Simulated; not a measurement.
Crystal: MnPt.

```
Pt Mn
1.0
     2.83000    0.00000    0.00000
     0.00000    2.83000    0.00000
     0.00000    0.00000    3.66000
Pt Mn
1 1
Direct
  0.50000 0.50000 0.50000
  0.00000 0.00000 0.00000
```

* Program: an electronic-structure code
* Task: relaxation of cell and atoms
* Functional: PBE
* Potentials or basis: built-in PAW
* Cutoff: 420 eV (not typed: the program's choice for these potentials)
* k mesh: 9 × 9 × 7
* Occupations: fermi-dirac, width 0.05 eV
* Spin: collinear spin, ferromagnetic start
* Starting moments: [0.0, 4.0] μB

At the start: volume 14.66 Å³/atom.

**Question.** Where does the relaxation end?

**Answer.** It ends after 6 steps and the volume is 15.15 Å³/atom (+3.4 %); space group P4/mmm (No. 123, to 0.05 Å); moment 4.44 μB per cell.

Step by step:
```csv
step,energy change (eV),largest force (eV/Å),volume (Å³)
1,0.0000,0.0000,29.31
2,-0.0329,0.0000,30.52
3,-0.0490,0.0000,30.66
4,-0.0516,0.0000,30.32
5,-0.0518,0.0000,30.30
6,-0.0523,0.0000,30.30
```

Final structure:
```
Pt Mn
1.0
     2.95786    0.00000    0.00000
     0.00000    2.95786    0.00000
     0.00000    0.00000    3.46282
Pt Mn
1 1
Direct
  0.50000 0.50000 0.50000
  0.00000 0.00000 0.00000
```

Caveat: the plane-wave basis is chosen anew once the cell has moved, so the energies of steps on either side of that aren't comparable.

Run time: a run of the PBE cell relaxation behind this (2 atoms in its input) took 34 s on one thread of Intel Xeon at 2.3 GHz, with a peak memory of 0.42 GiB. Launch command: `dft run input.yaml --threads 1 --pin off --max-ram 3584MiB --backend cpu --events-out ev --progress --plain --runs-dir out`. The host was shared, and the program was a development build.
